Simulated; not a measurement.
**Time and memory for Na3Ca3AlAs4**

```yaml
crystal:
  lattice:
    - [9.399, 0.0, 0.0]
    - [-4.6995, 8.1397727702, 0.0]
    - [0.0, 0.0, 7.21]
  atoms:
    - { symbol: Na, position: [0.13631, 0.86369, 0.1727] }
    - { symbol: Na, position: [0.27262, 0.13631, 0.6727] }
    - { symbol: Na, position: [0.13631, 0.27262, 0.1727] }
    - { symbol: Na, position: [0.86369, 0.13631, 0.6727] }
    - { symbol: Na, position: [0.72738, 0.86369, 0.1727] }
    - { symbol: Na, position: [0.86369, 0.72738, 0.6727] }
    - { symbol: Ca, position: [0.52466, 0.47534, 0.0] }
    - { symbol: Ca, position: [0.04932, 0.52466, 0.5] }
    - { symbol: Ca, position: [0.52466, 0.04932, 0.0] }
    - { symbol: Ca, position: [0.47534, 0.52466, 0.5] }
    - { symbol: Ca, position: [0.95068, 0.47534, 0.0] }
    - { symbol: Ca, position: [0.47534, 0.95068, 0.5] }
    - { symbol: Al, position: [0.3333333333, 0.6666666667, 0.87874] }
    - { symbol: Al, position: [0.6666666667, 0.3333333333, 0.37874] }
    - { symbol: As, position: [0.19029, 0.80971, 0.77277] }
    - { symbol: As, position: [0.38058, 0.19029, 0.27277] }
    - { symbol: As, position: [0.19029, 0.38058, 0.77277] }
    - { symbol: As, position: [0.80971, 0.19029, 0.27277] }
    - { symbol: As, position: [0.61942, 0.80971, 0.77277] }
    - { symbol: As, position: [0.80971, 0.61942, 0.27277] }
    - { symbol: As, position: [0.3333333333, 0.6666666667, 0.22553] }
    - { symbol: As, position: [0.6666666667, 0.3333333333, 0.72553] }
kpoints:
  mp_grid: { grid: [4, 4, 4] }
scf:
  occupations: { method: fermi_dirac, width: 0.02 }
hamiltonian:
  xc: pbe
  pseudopotentials: { kind: paw }
output:
  forces: true
  stress: true
  populations: true
  efg:
    quadrupole_moments_barn: { Na: 0.104, Ca: -0.0408, Al: 0.1466, As: 0.311 }
    contact_densities: true
```

```sh
dft run input.yaml --threads 1 --pin off --max-ram 3072MiB --backend cpu --events-out ev --progress --plain --runs-dir out
```

It runs on 1 thread of Intel Xeon Platinum 8259CL CPU @ 2.50GHz (Skylake/Cascade Lake) (x86_64; 40 cores open to the job, memory cap 3.0 GiB, no GPU), a shared host with a load of 0.8 a core.

Problem. Estimate the wall time and the peak memory.

Solution. About 2.5 min of wall time (2.5 min of CPU time) and 1.2 GiB. The run holds 240 valence electrons in 144 bands, about 10813 plane waves a k-point and 12 irreducible k-points, and took 8 SCF iterations. Times on a shared host vary by tens of per cent.
